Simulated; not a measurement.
# Mg3ZnO4: the band gap up the ladder of functionals

One table from this session's results is given with a row withheld; the runs are named, their logs left out.

Program: an electronic-structure code. PAW datasets, plane waves. No spin polarisation and no zero-point or thermal motion.

## Starting point

The cell was relaxed beforehand with r2SCAN.

It is cubic, Pm-3m (No. 221); a = 4.223 Å in the conventional setting, 9.41 Å³ an atom. Near Mg stand 6 O at 2.11 Å; near Zn stand 6 O at 2.11 Å; near O stand 4 Mg at 2.11 Å and 2 Zn at 2.11 Å; near O stand 6 Mg at 2.11 Å.

The structure in full:

```cif
data_structure
_symmetry_space_group_name_H-M 'P 1'
_symmetry_Int_Tables_number 1
_cell_length_a 4.2226
_cell_length_b 4.2226
_cell_length_c 4.2226
_cell_angle_alpha 90.000
_cell_angle_beta 90.000
_cell_angle_gamma 90.000
_cell_volume 75.29
loop_
_atom_site_label
_atom_site_type_symbol
_atom_site_fract_x
_atom_site_fract_y
_atom_site_fract_z
_atom_site_occupancy
Mg1 Mg 0.00000 0.50000 0.50000 1
Mg2 Mg 0.50000 0.00000 0.50000 1
Mg3 Mg 0.50000 0.50000 0.00000 1
Zn1 Zn 0.00000 0.00000 0.00000 1
O1 O 0.50000 0.00000 0.00000 1
O2 O 0.50000 0.50000 0.50000 1
O3 O 0.00000 0.00000 0.50000 1
O4 O 0.00000 0.50000 0.00000 1
```

Set-up of the first run:

The input, input.yaml:

```yaml
crystal:
  lattice:
    - [4.2226156336, 0.0, 0.0]
    - [0.0, 4.2226156336, 0.0]
    - [0.0, 0.0, 4.2226156336]
  atoms:
    - { symbol: Mg, position: [0.0, 0.5, 0.5] }
    - { symbol: Mg, position: [0.5, 0.0, 0.5] }
    - { symbol: Mg, position: [0.5, 0.5, 0.0] }
    - { symbol: Zn, position: [0.0, 0.0, 0.0] }
    - { symbol: O, position: [0.5, 0.0, 0.0] }
    - { symbol: O, position: [0.5, 0.5, 0.5] }
    - { symbol: O, position: [0.0, 0.0, 0.5] }
    - { symbol: O, position: [0.0, 0.5, 0.0] }
kpoints:
  mp_grid: { grid: [6, 6, 6] }
  band_path:
    path:
      - [[0.0, 0.0, 0.0], [-5.41452338764e-51, 0.5, -5.880530030078e-69], [0.5, 0.5, 3.04065869986e-35], [0.0, 0.0, 0.0], [0.5, 0.5, 0.5], [-5.41452338764e-51, 0.5, -5.880530030078e-69]]
      - [[0.5, 0.5, 0.5], [0.5, 0.5, 3.04065869986e-35]]
    npoints: 10
hamiltonian:
  xc: pbe
scf:
  occupations: { method: fermi_dirac, width: 0.02 }
  n_extra_bands: 6
output:
  forces: true
  stress: true
  eigenvalues: true
```

Run with:

```console
> dft run input.yaml --threads 4 --pin off --max-ram 6451MiB --backend cpu --events-out ev --progress --plain --runs-dir out
```

Steps of the session up to this table: PBE band path; r2SCAN; HSE06; PBE0 at the same geometry.

One table of the session follows, with a row left open; its other results are not shown here.

```
 level  gap (eV)
   PBE         ?
r2SCAN      3.05
 HSE06      4.21
  PBE0      4.93
```

**Question.** Estimate the row for PBE.

**Answer.** gap (eV): 2.34. In the column «gap (eV)» it is the lowest.

Meshes: PBE 6×6×6, r2SCAN 6×6×6, HSE06 4×4×4, PBE0 4×4×4

PBE gives the least gap, 2.34 eV, and PBE0 the largest, 4.93 eV. PBE reaches 56 % of the HSE06 value, and r2SCAN 73 %. PBE0 lies 0.72 eV above HSE06, which differs from it by screening the long-range exchange.

To keep in mind: Warnings in the runs' records: stress scf threshold loose, stress exchange threshold loose.

Wall-clock times with 8 atoms in the input: PBE band structure, 6 s; r2SCAN single point, 8.9 s; PBE0 single point, 1.9 min; HSE06 single point, 2.4 min. They ran on 4 threads of Intel Xeon at 2.5 GHz (Skylake/Cascade Lake). Each time covers all that its run computed. The hosts were shared, so the times are rough. The program was a development build.
